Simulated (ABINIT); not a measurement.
Runs of ABINIT 10.8.3 (patched build) on Li3ClO. Symmetry: Pm-3m, No. 221, cubic system. Conventional cell: a = 3.908 Å, b = 3.908 Å, c = 3.908 Å, α = 90.00°, β = 90.00°, γ = 90.00°. Cl (site symmetry m-3m) has 12 Li at 2.76 Å as nearest neighbours. Around O (site symmetry m-3m) lie 6 Li at 1.95 Å. Li (site symmetry 4/mmm) has 2 O at 1.95 Å as nearest neighbours. The cell comes from a database or a generator and needn't be the stable form of this composition.

```tsv
task	level	potentials or basis	cell	k mesh	cutoff (eV)	smearing	cutoff smearing ecutsm (Ha)	stop of the response cycle (tolvrs)	acoustic sum rule (asr)	cell freedom (optcell)	optimiser (ionmov)	gap on the mesh (eV)	pressure (GPa)
single point	PBEsol	PseudoDojo NC SR PBEsol v0.4.1 standard	cell relaxed	5 × 5 × 5	1143	fermi-dirac 0.05 eV	-	-	-	-	-	5.01	0.0
dielectric tensor	PBEsol	PseudoDojo NC SR PBEsol v0.4.1 standard	cell relaxed at zero pressure by an earlier run	6 × 6 × 6, shifted	1143	fixed	0.5	1e-09	2	-	-	-	0.0
relaxation of cell and atoms	PBEsol	PseudoDojo NC SR PBEsol v0.4.1 standard	relaxed	5 × 5 × 5	1143	fermi-dirac 0.05 eV	0.5	-	-	2	2	5.01	0.0
positron lifetime	PBEsol	JTH PAW PBE v2.0	as given	5 × 5 × 5	517	fermi-dirac 0.05 eV	-	-	-	-	-	4.65	(a)
single point	LDA	PseudoDojo NC SR LDA v0.4.1 standard	as given	5 × 5 × 5	952	fermi-dirac 0.05 eV	-	-	-	-	-	4.64	-
```

Alike in all rows: no spin polarisation.

**Question.** Fill in the values left out.

**Answer.** (a) -3.2.

Caveats: an odd mesh through Γ misses points on the zone boundary, where band edges often lie (some runs); the PAW basis is incomplete for the positron (some runs); the PAW data sets were made with another functional, which shifts forces and pressure a little (some runs).

Timing: 5 timed runs behind this (inputs of 5 atoms) took 6.5 s to 5.5 min of wall time each (median 23 s), on one thread of AMD EPYC 9R45 (Zen 5) or Arm Neoverse V1. For example: PBEsol single point, 13 s; LDA single point, 23 s; PBEsol cell relaxation, 70 s. Each time covers all that its run computed. The hosts were shared with other jobs.
